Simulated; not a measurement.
# SiO2 and a variant

Base: a refined structure from the COD, its atoms then relaxed with PBE in this cell.

```
Si O
1.0
     4.91636    0.00000    0.00000
    -2.45818    4.25769    0.00000
     0.00000    0.00000    5.40840
Si O
3 6
Direct
  0.46590 0.00000 0.66667
  0.00000 0.46590 0.33333
  0.53410 0.53410 0.00000
  0.41020 0.27424 0.77940
  0.72576 0.13595 0.44607
  0.86405 0.58980 0.11273
  0.27424 0.41020 0.22060
  0.13595 0.72576 0.55393
  0.58980 0.86405 0.88727
```

Atoms are numbered from 1 in the order listed; like atoms form one site, named after its first atom.

All values are calculated (DFT, PBE, plane waves and PAW, scalar-relativistic, 420 eV cutoff, Γ-centred 7×7×6 k-points, Fermi–Dirac smearing 0.02 eV), not measured.

Problem. Variant: z compressed by 3 %, ions relaxed. What happens to the gradients (10²¹ V/m²)?

Solution. 

| site | atoms | V_zz base | η base | V_zz variant | η variant |
| --- | --- | --- | --- | --- | --- |
| Si | 1, 2, 3 | 0.67 | 0.59 | -0.63 | 0.27 |
| O | 4, 5, 6, 7, 8, … | 9.35 | 0.25 | 9.10 | 0.30 |

The largest change of V_zz along a kept axis is on O, from 9.35 to 9.10. In per cent, |V_zz| changes by -3 on O (all sites that start above 0.5, bar those whose gradient vanishes or changes sign or whose main axis turns by over 40°). On Si the largest principal value lies along another axis in the second run, so the two V_zz can't be compared directly.

Run times: of two timed runs behind this (inputs of 9 atoms), the shorter needed 16 s of wall time and the longer 18 s, on 4 threads of Intel Xeon Platinum 8259CL (Skylake/Cascade Lake). Launch command: `dft run input.yaml --threads 4 --pin off --max-ram 8192MiB --backend cpu --events-out ev --progress --plain --runs-dir out`. The hosts were shared, so the times are rough. The program was a development build.
